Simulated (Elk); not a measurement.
Runs of Elk 11.2.3 (patched build) on TiS2. The structure is monoclinic, space group C2/m (No. 12). Conventional cell: a = 5.933 Å, b = 3.427 Å, c = 8.722 Å, α = 90.00°, β = 102.64°, γ = 90.00°. Ti (site symmetry 2/m) is surrounded by 6 S at 2.42 to 2.43 Å. S (site symmetry m) is surrounded by 3 Ti at 2.42 to 2.43 Å. The cell comes from a database or a generator and needn't be the stable form of this composition.

```tsv
level	V0 of scaled cells (Å³/atom)	B0 (GPa)
BLYP	30.30	58
BLYP+D3	(a)	59
BLYP+D4	(b)	63
BLYP+D3(BJ)	(c)	65
```

Alike in all rows: task equation of state; potentials or basis APW+lo converged; no spin polarisation; cell as given; k mesh 6 × 6 × 2; smearing fermi-dirac 0.05 eV; rgkmax 10; the mesh is coarse, so values aren't converged.

**Question.** Estimate the missing entries.

**Answer.** (a) 30.11; (b) 29.23; (c) 28.87.

Caveats: all runs use coarse meshes; the cell was scaled at fixed shape and fractional positions, which overstates the stiffness of a crystal with free parameters, most of all of layers and chains.

Timing: the BLYP equation of state behind this (3 atoms in its input) took 73 min of wall time on 4 threads of Arm Neoverse N1. The host was shared with other jobs.
